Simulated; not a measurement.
Runs of the program on TiPt3. It takes space group Pm-3m (No. 221, cubic). Conventional cell: a = 3.897 Å, b = 3.897 Å, c = 3.897 Å, α = 90.00°, β = 90.00°, γ = 90.00°. Pt (site symmetry 4/mmm) is surrounded by 8 Pt at 2.76 Å and 4 Ti at 2.76 Å. Ti (site symmetry m-3m) has 12 Pt at 2.76 Å as nearest neighbours.

| level | cutoff (eV) | pressure (GPa) |
| --- | --- | --- |
| LDA | 254 | -5.0 |
| PBEsol | 254 | 0.5 |
| r2SCAN | 255 | 5.0 |
| PBE | 255 | (a) |

Alike in all rows: task band structure; potentials or basis all-electron LAPW, scalar-relativistic; no spin polarisation; cell as given; k mesh 7 × 7 × 7; smearing fermi-dirac 0.05 eV; basis error allowed 0.002 eV/atom.

Q: Estimate the missing entries.

A: (a) 10.1.

Timing: 4 timed runs behind this (inputs of 4 atoms) took 37 to 39 s of wall time each, on 2 threads of Arm Neoverse V2. The hosts were shared with other jobs. The program was a development build.
